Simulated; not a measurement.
Runs of the program on MnAu4. The structure is tetragonal, space group I4/m (No. 87). The conventional cell has a = 6.531 Å, b = 6.531 Å, c = 4.002 Å, α = 90.00°, β = 90.00°, γ = 90.00°. Around Au (site symmetry m) lie 9 Au at 2.85 to 2.98 Å and 3 Mn at 2.86 to 2.93 Å. Mn (site symmetry 4/m) has 12 Au at 2.86 to 2.93 Å as nearest neighbours. The cell is a database's computed one.

| task | level | spin | cell | k mesh | smearing | points for each segment of the path | gap on the mesh (eV) | pressure (GPa) | moment (μB) | relaxed volume (Å³/atom) | largest force (eV/Å) |
| --- | --- | --- | --- | --- | --- | --- | --- | --- | --- | --- | --- |
| relaxation of cell and atoms | LDA | collinear, ferromagnetic start | relaxed | 8 × 8 × 8 | fermi-dirac 0.05 eV | - | none | 0.0 | 3.93 | 15.87 | - |
| single point | PBE | collinear, ferromagnetic start | as given | 8 × 8 × 8 | gaussian 0.014 eV | - | none | 2.0 | 4.18 | - | 0.03 |
| single point | PBE | collinear, ferromagnetic start | as given | 8 × 8 × 8 | gaussian 0.012 eV | - | none | 2.0 | 4.18 | - | 0.03 |
| relaxation of cell and atoms | BLYP | collinear, ferromagnetic start | relaxed | 8 × 8 × 8 | fermi-dirac 0.05 eV | - | - | 0.0 | 4.21 | 18.65 | - |
| band structure | PBEsol | collinear, ferromagnetic start | as given | 8 × 8 × 8 | fermi-dirac 0.05 eV | 14 | none | (c) | 4.15 | - | 0.02 |
| band structure | BLYP | collinear, ferromagnetic start | as given | 8 × 8 × 8 | fermi-dirac 0.05 eV | 14 | none | 11.3 | (a) | - | (b) |
| band structure | LDA | non-collinear, ferromagnetic start, SOC | as given | 6 × 6 × 6 | fermi-dirac 0.05 eV | 14 | none | -12.1 | 4.02 | - | 0.06 |
| single point | PBE | collinear, ferromagnetic start | as given | 8 × 8 × 8 | gaussian 0.013 eV | - | none | 2.0 | 4.18 | - | 0.03 |

Alike in all rows: potentials or basis built-in PAW; cutoff (eV) 420.

**Question.** Estimate the missing entries.

**Answer.** (a) 4.08; (b) 0.10; (c) -5.9.

Caveats: the PAW data sets come from PBE, with cores solved anew for the run's functional, which leaves a small shift of forces and pressure (some runs); the plane-wave basis is chosen anew once the cell has moved, so the energies of steps on either side of that aren't comparable (some runs); spin-orbit coupling is left out, which moves the levels of the heavy elements (some runs); the thresholds are loose for stress (some runs).

A k mesh can miss the band edges, and rows without SOC leave out spin-orbit coupling on Au.

A gap of «none» marks a metal or a gap under the smearing width.

Wall time of the runs with 5 atoms in the input: PBEsol band structure, 15 s; PBE single point (3 runs), 20 to 22 s each; BLYP band structure, 33 s; LDA cell relaxation, 40 s; LDA band structure with spin-orbit coupling, 87 s; BLYP cell relaxation, 2 min. They ran on 2 threads of AMD EPYC 9R45 (Zen 5) or Intel Xeon 6975P-C (Granite Rapids). Launch command: `dft run input.yaml --threads 2 --pin off --max-ram 5632MiB --backend cpu --events-out ev --progress --plain --runs-dir out`. This isn't a like-for-like benchmark. The hosts were shared, so the times are rough. The program was a development build.
